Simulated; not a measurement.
**B-11 NMR of the central transition in LiYB4H16**

Cell: a computed structure from the Materials Project (it need not be an observed phase).

Space group P-42c (No. 112); a = 6.1273, c = 12.2127 Å.

| site | Wyckoff | site symmetry | x | y | z |
| --- | --- | --- | --- | --- | --- |
| Li | 2a | 222. | 0.0000 | 0.0000 | 0.7500 |
| Y | 2c | 222. | 0.5000 | 0.5000 | 0.7500 |
| B | 8n | 1 | 0.7427 | 0.7472 | 0.8554 |
| H13 | 8n | 1 | 0.5547 | 0.8187 | 0.8471 |
| H21 | 8n | 1 | 0.8103 | 0.7159 | 0.7605 |
| H29 | 8n | 1 | 0.7349 | 0.5640 | 0.8983 |
| H37 | 8n | 1 | 0.8582 | 0.8707 | 0.9059 |

One atom of each set is listed.

Level of theory: DFT, PBE, plane waves and PAW (field gradients read without the response of the frozen cores, which leaves them typically 4 to 6 % off), scalar-relativistic, 420 eV cutoff, Γ-centred 5×5×3 k-points, Fermi–Dirac smearing 0.02 eV.

B-11 has I = 3/2 and Q = 40.59 mb (Pyykkö 2018); at 7.05 T its Larmor frequency is ν₀ = 96.3 MHz. Only the quadrupole interaction is simulated: positions count from each site's isotropic chemical shift, and J coupling is left out, as are shift anisotropy and dipolar coupling, which fast spinning averages.

Task: Simulate the second-order pattern (fast magic-angle spinning, Gaussian broadening 0.01 kHz) of site B (4 H at 1.21–1.25 Å).

Result: The calculation gives C_Q = -0.747 MHz and η = 0.65, so ν_Q = 0.373 MHz and the centre of gravity lies at -1.71 ppm (-0.165 kHz).

```
offset (kHz)  height
     -0.4048       0
     -0.3865       4
     -0.3683       8
     -0.3501       9
     -0.3318      13
     -0.3136      23
     -0.2954      25
     -0.2772      27
     -0.2589      30
     -0.2407      34
     -0.2225      46
     -0.2042     100
     -0.1860      75
     -0.1678      71
     -0.1495      83
     -0.1313      80
     -0.1131      59
     -0.0948      50
     -0.0766      44
     -0.0584      40
     -0.0401      37
     -0.0219      34
     -0.0037      12
      0.0146       0
```

Cost: the run behind this (44 atoms in its input) took 74 s on one thread of Arm Neoverse V1. Command: `dft run input.yaml --threads 1 --pin off --max-ram 2560MiB --backend cpu --events-out ev --progress --plain --runs-dir out`. The host was shared, so the time is rough. The program was a development build.
